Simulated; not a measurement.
Runs of the program on Sn2Pt. It takes space group Fm-3m (No. 225, cubic). The conventional cell has a = 6.425 Å, b = 6.425 Å, c = 6.425 Å, α = 90.00°, β = 90.00°, γ = 90.00°. Around Pt (site symmetry m-3m) lie 8 Sn at 2.78 Å. Around Sn (site symmetry -43m) lie 4 Pt at 2.78 Å.

```tsv
task	level	spin	cell	k mesh	smearing	points for each segment of the path	gap on the mesh (eV)	pressure (GPa)	relaxed volume (Å³/atom)
single point	PBE	off	as given	7 × 7 × 7	gaussian 0.011 eV	-	none	6.5	-
band structure	LDA	off	as given	7 × 7 × 7	fermi-dirac 0.05 eV	14	none	-0.9	-
relaxation of cell and atoms	PBEsol	off	relaxed	7 × 7 × 7	fermi-dirac 0.05 eV	-	none	0.0	22.43
band structure	PBE	off	as given	7 × 7 × 7	fermi-dirac 0.05 eV	14	none	6.5	-
band structure	PBE	SOC, no magnetisation	as given	5 × 5 × 5	fermi-dirac 0.05 eV	14	none	5.8	-
relaxation of cell and atoms	PBE	off	relaxed	7 × 7 × 7	fermi-dirac 0.05 eV	-	none	0.0	(b)
relaxation of cell and atoms	LDA	off	relaxed	7 × 7 × 7	fermi-dirac 0.05 eV	-	none	0.0	21.93
band structure	PBEsol	off	as given	7 × 7 × 7	fermi-dirac 0.05 eV	14	none	(a)	-
```

Alike in all rows: potentials or basis built-in PAW; cutoff (eV) 420.

Question: Fill in the values left out.

Answer: (a) 1.7; (b) 23.44.

Caveats: the PAW data sets come from PBE, with cores solved anew for the run's functional, which leaves a small shift of forces and pressure (some runs); spin-orbit coupling is left out, which moves the levels of the heavy elements (some runs); the plane-wave basis is chosen anew once the cell has moved, so the energies of steps on either side of that aren't comparable (some runs).

A k mesh can miss the band edges, and rows without SOC leave out spin-orbit coupling on Pt, Sn.

A gap of «none» marks a metal or a gap under the smearing width.

Time and hardware: 8 timed runs behind this (inputs of 3 atoms) needed 1.4 to 68 s of wall time each (median 5.8 s), on one thread of Intel Xeon at 2.3 GHz. Of these: PBE single point, 1.4 s; LDA band structure, 5.7 s; LDA cell relaxation, 5.8 s; PBEsol band structure, 5.9 s; PBE cell relaxation, 9.4 s; PBE band structure with spin-orbit coupling, 68 s. The times give a sense of scale, and aren't a controlled comparison. The hosts were shared, and the program was a development build.
